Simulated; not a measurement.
Starting structure of a cell relaxation (symmetry kept):

```yaml
crystal:
  lattice:
    - [0.00000, 2.85528, 2.85528]
    - [2.85528, 0.00000, 2.85528]
    - [2.85528, 2.85528, 0.00000]
  atoms:
    - { symbol: Mn, position: [0.75000, 0.75000, 0.75000] }
    - { symbol: Mn, position: [0.25000, 0.25000, 0.25000] }
    - { symbol: Mn, position: [0.00000, 0.00000, 0.00000] }
    - { symbol: Al, position: [0.50000, 0.50000, 0.50000] }
```

Theory: DFT PBE+D3(BJ), scalar-relativistic, plane waves, PAW.

Cutoff 420 eV; k points 12×12×12 on the computed 4-atom cell (Γ-centred); Gaussian smearing, width 0.10 eV; collinear spin from starting moments 1.1 1.1 0.94 0 μB.

What does it relax to?

The volume decreases by 0.35 Å³/atom to 11.29 Å³/atom, and the energy falls by 6.0 meV/atom. The cell ends with a moment of 2.53 μB (only this magnetic start was tried). Final structure:
```cif
data_structure
_symmetry_space_group_name_H-M 'Fm-3m'
_symmetry_Int_Tables_number 225
_cell_length_a 5.6528
_cell_length_b 5.6528
_cell_length_c 5.6528
_cell_angle_alpha 90.000
_cell_angle_beta 90.000
_cell_angle_gamma 90.000
_cell_volume 180.63
loop_
_atom_site_label
_atom_site_type_symbol
_atom_site_symmetry_multiplicity
_atom_site_Wyckoff_symbol
_atom_site_fract_x
_atom_site_fract_y
_atom_site_fract_z
_atom_site_occupancy
Mn1 Mn 8 c 0.25000 0.25000 0.75000 1
Mn2 Mn 4 a 0.00000 0.00000 0.00000 1
Al1 Al 4 b 0.50000 0.00000 0.00000 1
```

Only parallel moments were tried here.

Cost: 1 run of about 1.3 core-minutes, on AMD EPYC 7R43 (Zen 3) (shared hosts).